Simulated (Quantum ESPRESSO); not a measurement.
HfPbO3:

```
Pb Hf O
1.0
     4.15548    0.00000    0.00000
     0.00000    4.15548    0.00000
     0.00000    0.00000    4.15548
Pb Hf O
1 1 3
Cartesian
  0.0000 0.0000 0.0000
  2.0777 2.0777 2.0777
  2.0777 2.0777 0.0000
  2.0777 0.0000 2.0777
  0.0000 2.0777 2.0777
```

The cell comes from a database or a generator and needn't be the stable form of this composition.

Base run:

| Item | Value |
| --- | --- |
| Program | Quantum ESPRESSO 7.5 |
| Functional | PBEsol |
| Potentials or basis | GBRV 1.5 PBEsol |
| Cutoff | 612 eV |
| Density cutoff | 4898 eV |
| k mesh | 7 × 7 × 7 |
| Occupations | fermi-dirac, width 0.05 eV |
| Spin | no spin polarisation |
| Hubbard terms | Hf d U = 6 eV |

Its results: band gap on the k mesh 2.53 eV, indirect (least direct gap 2.70 eV); pressure -1.0 GPa.

**Question.** The run is repeated on the same cell with these changes: hubbard terms from Hf d U = 6 eV to none; hubbard projectors from ortho-atomic to none. What comes out?

**Answer.** Band gap on the k mesh 2.62 eV, indirect (least direct gap 2.76 eV); pressure -5.3 GPa.

Caveats: spin-orbit coupling is left out, which as a rule narrows the gap of such compounds by several tenths of an eV; an odd mesh through Γ misses points on the zone boundary, where band edges often lie (some runs); some levels on the path didn't converge (some runs); the mesh misses the band edges, which the band path finds closer together (some runs).

Not every run made on this cell is shown here.

Wall-clock times with 5 atoms in the input: PBEsol+U single point, 39 s on 2 MPI ranks of AMD EPYC 7R43 (Zen 3); PBEsol band structure, 2.5 min on 2 MPI ranks of Intel Xeon Platinum 8259CL (Skylake/Cascade Lake). This isn't a like-for-like benchmark. The hosts were shared, so the times are rough.
